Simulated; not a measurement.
SrSi: pressure against volume

SrSi, Cmcm, a = 4.816 Å, b = 11.381 Å, c = 4.048 Å. The structure is a COD entry; whether it is the stable form wasn't checked. The program: PBE, PAW, 420 eV, Γ-centred 10×10×10 mesh on 4 atoms, Gaussian smearing 0.10 eV; no spin polarisation. Shape and atoms are relaxed at each volume; pressure is positive in compression.

```tsv
V (Å³/atom)	P (GPa)
24.402	7.35
25.234	?
26.066	3.10
26.898	1.43
27.730	0.01
28.562	-1.18
29.394	-2.18
30.503	-3.24
```

**Question.** Take V0 = 27.730 Å³/atom, count pressures from its P0 = 0.01 GPa, fit the third-order Birch–Murnaghan form to the other rows, and predict the missing pressure.

**Answer.** With the Eulerian strain f = ½[(V0/V)^(2/3) − 1] and y = (P − P0)/[3f(1 + 2f)^(5/2)], the form is the line y = B0 + 1.5 B0 (B0′ − 4) f. Rows (f, y): 0.04449, 44.4; 0.02106, 44.1; 0.01026, 43.8; -0.00976, 42.7; -0.01905, 42.2; -0.03078, 41.3. Means f = 0.002703, y = 43.083; Σ(Δf)² = 0.003890, ΣΔfΔy = 0.1628; the slope is their ratio. y = 42.97 + 41.85 f GPa, so B0 = 43.0 GPa and B0′ = 4 + 2 × (41.85)/(3 × 42.97) = 4.65. At V = 25.234, f = 0.03245, y = 44.33 and P = 5.06 GPa. The run gave 5.06 GPa, the same to the digits shown.

Wall-clock times with 4 atoms in the input, where recorded: PBE fixed-volume relaxation (7 runs), 84 s to 1.7 min each; PBE cell relaxation, 1.9 min. They ran on one thread (processor not recorded). This isn't a like-for-like benchmark. The program was a development build.
